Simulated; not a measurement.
# Structures of TePb: which is lowest?

Plane-wave DFT with scalar-relativistic PAW potentials, cutoff 420 eV, Γ-centred meshes chosen by cell and gap, Gaussian smearing with energies taken to zero width. Every cell was relaxed (cell and atoms) in a run of its own, within the symmetry of its start. Functional: PBEsol.

Relaxed structures (starts from databases or built by putting these elements on another compound's sites):
A. Fm-3m, 2 atoms in the computed cell, a = 6.443 Å; sites (symmetry × multiplicity) Te m-3m × 4, Pb m-3m × 4; start: database
B. F-43m, 2 atoms in the computed cell, a = 7.209 Å; sites (symmetry × multiplicity) Pb -43m × 4, Te -43m × 4; start: built

Problem. Rank them by energy. Could pressure change the order?

Solution.
| structure | group | E − E(lowest) (meV/atom) | V (Å³/atom) | gap on mesh (eV) |
| --- | --- | --- | --- | --- |
| A | Fm-3m | 0.0 | 33.43 | 0.65 |
| B | F-43m | 282 | 46.84 | 0.45 |

A is lowest, 282 meV/atom under B. The lowest is also the densest of these, so pressure wouldn't bring one of the others in at first order. Other structures may lie lower than all of these, and vibrations aren't counted.

Spin-orbit coupling is left out, which matters for the bands of heavy elements. For Tl, Pb and Bi spin-orbit coupling shifts energies too.

Cost: of two timed runs behind this (PBEsol cell relaxation; inputs of 2 atoms), the shorter took 6.9 s of wall time and the longer 12 s, on one thread of AMD EPYC 7B13 (Zen 3), where recorded. Some hosts were shared, so the times are rough. The program was a development build.
